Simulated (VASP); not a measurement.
# GaSe in VASP: further runs

Runs on GaSe. Level: PBE. Tasks: single point.

All numbers are computed with VASP 6.6.1; they aren't measurements. Logs are shortened: lines on timing, memory, paths and dates and some standing lists are left out, and cuts for length are marked.

### Step 1. The slab as given

The cell holds a slab with vacuum, 4 atoms: a = 3.742 Å, b = 3.742 Å, c = 22.776 Å, α = 90.00°, β = 90.00°, γ = 120.00°.

### Step 2. Single point, PBE

INCAR

```
PREC = Accurate ; ENCUT = 650
EDIFF = 1E-7 ; ISMEAR = 0
SIGMA = 0.05 ; LREAL = F
LASPH = T ; NELM = 120
ALGO = Normal ; ISIF = 2
LWAVE = F ; LCHARG = F
LDIPOL = T ; IDIPOL = 3
DIPOL = 0.5 0.5 0.500 ; GGA = PE
NBANDS = 31 ; LVHAR = T
LVACPOTAV = T
```

KPOINTS

```
regular mesh
0
Gamma
  9 9 1
```

POSCAR

```
GaSe
1.0
    3.7420000000      0.0000000000      0.0000000000
   -1.8710000000      3.2406670600      0.0000000000
    0.0000000000      0.0000000000     22.7757000000
Se Ga
2 2
Direct
    0.3333333333      0.6666666667      0.3951579973
    0.3333333333      0.6666666667      0.6048420027
    0.6666666667      0.3333333333      0.4489768920
    0.6666666667      0.3333333333      0.5510231080
```

Potentials or basis: VASP PAW PBE potentials, release 64 (Se, Ga_d).

On the command line:

```sh
$ cat potpaw_PBE.64/Se/POTCAR potpaw_PBE.64/Ga_d/POTCAR > POTCAR
$ mpirun -np 1 vasp_std > vasp.out
```

OUTCAR:

```text
PREC = Accurate
   ENCUT = 650
   EDIFF = 1E-7
   ISMEAR = 0
   LREAL = F
   LASPH = T
   NELM = 120
   ISIF = 2
   GGA = PE

 Found     12 irreducible k-points:

 Following reciprocal coordinates:
            Coordinates               Weight
  0.000000  0.000000  0.000000      1.000000
  0.111111 -0.000000  0.000000      6.000000
  0.222222 -0.000000  0.000000      6.000000
  0.333333 -0.000000  0.000000      6.000000
  0.444444 -0.000000  0.000000      6.000000
  0.111111  0.111111  0.000000      6.000000
   k-points           NKPTS =     12   k-points in BZ     NKDIM =     12   number of bands    NBANDS=     31
   number of dos      NEDOS =    301   number of ions     NIONS =      4
   total plane-waves  NPLWV = 196608
   dimension x,y,z NGX =    32 NGY =   32 NGZ =  192
   dimension x,y,z NGXF=    64 NGYF=   64 NGZF=  384
   ions per type =               2   2
   NGX,Y,Z   is equivalent  to a cutoff of  14.22, 14.22, 14.01 a.u.
   NGXF,Y,Z  is equivalent  to a cutoff of  28.43, 28.43, 28.03 a.u.
 SYSTEM =  unknown system
   PREC   = accura    normal or accurate (medium, high low for compatibility)
   ISTART =      0    job   : 0-new  1-cont  2-samecut
   ICHARG =      2    charge: 1-file 2-atom 10-const
   ISPIN  =      1    spin polarized calculation?
   LNONCOLLINEAR =      F non collinear calculations
   LSORBIT =      F    spin-orbit coupling
   LASPH  =      T    aspherical Exc in radial PAW
   ENCUT  =  650.0 eV  47.77 Ry    6.91 a.u.   7.78  7.78 47.35*2*pi/ulx,y,z
   NELM   =    120;   NELMIN=  2; NELMDL= -5     # of ELM steps
   EDIFF  = 0.1E-06   stopping-criterion for ELM
   LREAL  =      F    real-space projection
   EDIFFG = 0.1E-05   stopping-criterion for IOM
   NSW    =      0    number of steps for IOM
   IBRION =     -1    ionic relax: 0-MD 1-quasi-New 2-CG
   NFREE  =      0    steps in history (QN), initial steepest desc. (CG)
   ISIF   =      2    stress and relaxation
   ISYM   =      2    0-nonsym 1-usesym 2-fastsym
   POTIM  = 0.5000    time-step for ionic-motion
   TEBEG  =    0.0;   TEEND  =   0.0 temperature during run
   PSTRESS=    0.0 pullay stress
   NELECT =      38.0000    total number of electrons
   NUPDOWN=      -1.0000    fix difference up-down
   EMIN   =  10.00;   EMAX   =-10.00  energy-range for DOS
   EFERMI =   0.00;   METHOD = LEGACY
   ISMEAR =     0;   SIGMA  =   0.05  broadening in eV -4-tet -1-fermi 0-gaus
   EFERMI_NEDOS =   21; number of points for ismear=-14 and -15
   IALGO  =     38    algorithm
   IMIX   =      4    mixing-type and parameters
     AMIX     =   0.40;   BMIX     =  1.00
     AMIX_MAG =   1.60;   BMIX_MAG =  1.00
  volume/ion in A,a.u.               =      69.05       465.96
  Fermi-wavevector in a.u.,A,eV,Ry     =   0.845148  1.597098  9.718301  0.714275
  Thomas-Fermi vector in A             =   1.960290
   LORBIT       =      0    0 simple, 1 ext, 2 COOP (PROOUT), +10 PAW based schemes
   GGA     = PE    functional components
   LHFCALC =     F    Hartree Fock is set to
   AEXX    =    0.0000 exact exchange contribution
   IVDW    =     0    specifies the selected vdW correction
   LEPSILON=     F    determine dielectric tensor
   LRPA    =     F    only Hartree local field effects (RPA)
 non-spin polarized calculation
 Gauss-broadening in eV      SIGMA  =   0.05
  energy-cutoff  :      650.00
  volume of cell :      276.19
 maximum number of plane-waves:     10458
 NGX is ok and might be reduce to    32
   NGX = 15   NGY = 15   NGZ = 95

 dipolmoment           0.000000      0.000000     -0.000000 electrons x Angstroem

 number of electron      37.9999990 magnetization

 dipolmoment           0.000000      0.000000      0.000000 electrons x Angstroem

 Free energy of the ion-electron system (eV)
  ---------------------------------------------------
  ext. energy  EPLUGINS =         0.00000000
  ---------------------------------------------------
  free energy    TOTEN  =       -15.07285154 eV

  energy without entropy =      -15.07285154  energy(sigma->0) =      -15.07285154

 E-fermi :  -2.7584     XC(G=0):  -3.6903

 val. band max:       -2.9883282908   @ k =   0.1111  -0.0000   0.0000
 cond. band min:      -0.6012983433   @ k =   0.0000   0.0000   0.0000
 fundamental gap:      2.3870299475
 Fermi energy:        -2.7584417898

 k-point     1 :       0.0000    0.0000    0.0000
  band No.  band energies     occupation
      1     -17.3364      2.00000
      2     -17.1533      2.00000
      3     -17.1533      2.00000
      4     -17.0718      2.00000
      5     -17.0718      2.00000
      6     -17.0447      2.00000
[... 23 lines left out ...]
     30       4.9461      0.00000
     31       5.1769      0.00000

 k-point     2 :       0.1111   -0.0000    0.0000
  band No.  band energies     occupation
      1     -17.3345      2.00000
      2     -17.1828      2.00000
      3     -17.1535      2.00000
      4     -17.0765      2.00000
      5     -17.0720      2.00000
      6     -17.0667      2.00000
[... 23 lines left out ...]
     30       4.9358      0.00000
     31       5.2974      0.00000

 k-point     3 :       0.2222   -0.0000    0.0000
  band No.  band energies     occupation
      1     -17.3305      2.00000
      2     -17.2420      2.00000
      3     -17.1547      2.00000
      4     -17.1291      2.00000
      5     -17.0849      2.00000
      6     -17.0534      2.00000
[... 23 lines left out ...]
     30       5.2428      0.00000
     31       5.4614      0.00000

 k-point     4 :       0.3333   -0.0000    0.0000
  band No.  band energies     occupation
      1     -17.3291      2.00000
      2     -17.2901      2.00000
      3     -17.1785      2.00000
      4     -17.1567      2.00000
      5     -17.0930      2.00000
      6     -17.0374      2.00000
[... 23 lines left out ...]
     30       5.6474      0.00000
     31       6.6788      0.00000

 k-point     5 :       0.4444   -0.0000    0.0000
  band No.  band energies     occupation
      1     -17.3368      2.00000
      2     -17.3074      2.00000
      3     -17.2052      2.00000
      4     -17.1583      2.00000
      5     -17.0980      2.00000
      6     -17.0265      2.00000
[... 23 lines left out ...]
     30       6.3932      0.00000
     31       6.6386      0.00000

 k-point     6 :       0.1111    0.1111    0.0000
  band No.  band energies     occupation
      1     -17.3316      2.00000
      2     -17.2254      2.00000
      3     -17.1550      2.00000
      4     -17.1129      2.00000
      5     -17.0814      2.00000
      6     -17.0587      2.00000
[... 23 lines left out ...]
     30       5.1549      0.00000
     31       5.4095      0.00000

 [... further k-points ...]
[... 5 lines left out ...]
  --------------------------------------------------------------------------------------
  -------------------------------------------------------------------------------------
  Total        1.0981784      1.0981784      2.3812933      0.0000000      0.0000000      0.0000000
  in kB        6.3705002      6.3705002     13.8138119      0.0000000      0.0000000      0.0000000
  external PRESSURE =       8.8516041 kB  Pullay stress =       0.0000000 kB

 VOLUME and BASIS-vectors are now :
 -----------------------------------------------------------------------------
  energy-cutoff  :      650.00
  volume of cell :      276.19
      direct lattice vectors                 reciprocal lattice vectors
     3.742000000  0.000000000  0.000000000     0.267236772  0.154289222  0.000000000
    -1.871000000  3.240667060  0.000000000     0.000000000  0.308578444  0.000000000
     0.000000000  0.000000000 22.775700000     0.000000000  0.000000000  0.043906444

 POSITION                                       TOTAL-FORCE (eV/Angst)
 -----------------------------------------------------------------------------------
     -0.00000      2.16044      9.00000        -0.000000      0.000000      0.111500
     -0.00000      2.16044     13.77570        -0.000000      0.000000     -0.111500
      1.87100      1.08022     10.22576         0.000000     -0.000000     -1.259770
      1.87100      1.08022     12.54994         0.000000      0.000000      1.259770
 -----------------------------------------------------------------------------------
    total drift:                               -0.000001      0.000001      0.000000

  FREE ENERGIE OF THE ION-ELECTRON SYSTEM (eV)
  ---------------------------------------------------
  free  energy   TOTEN  =       -15.0728515391 eV

  energy  without entropy=      -15.0728515391  energy(sigma->0) =      -15.07285154

 vacuum level on the upper side and lower side of the slab         2.978         2.978
```

It took 1.8 min on 1 thread of Intel Xeon 6975P-C (Granite Rapids), shared host; peak memory 0.52 GiB.

These settings aren't checked as converged: the numbers below hold their error.

What came out:

```yaml
Free_energy: -15.0729 eV
Largest_force: 1.260 eV/Å
Band_gap_on_the_k_mesh: 2.39 eV, indirect (least direct gap 2.48 eV)
Ionisation_potential_of_the_upper_face: 5.97 eV
```

### Step 3. Single point, PBE

Changes to INCAR since step 2:

```diff
@@ -1,2 +1,2 @@
-PREC = Accurate ; ENCUT = 650
+PREC = Accurate ; ENCUT = 750
 EDIFF = 1E-7 ; ISMEAR = 0
```

KPOINTS is that of step 2.

POSCAR is that of step 2.

Potentials or basis: VASP PAW PBE potentials, release 64 (Se, Ga_d).

On the command line:

```sh
$ cat potpaw_PBE.64/Se/POTCAR potpaw_PBE.64/Ga_d/POTCAR > POTCAR
$ mpirun -np 1 vasp_std > vasp.out
```

It took 2.7 min on 1 thread of Intel Xeon 6975P-C (Granite Rapids), shared host; peak memory 0.66 GiB.

These settings aren't checked as converged: the numbers below hold their error.

Results:

| Quantity | Value |
| --- | --- |
| Free energy | -15.0732 eV |
| Largest force | 1.260 eV/Å |
| Band gap on the k mesh | 2.39 eV, indirect (least direct gap 2.48 eV) |
| Ionisation potential of the upper face | 5.97 eV |
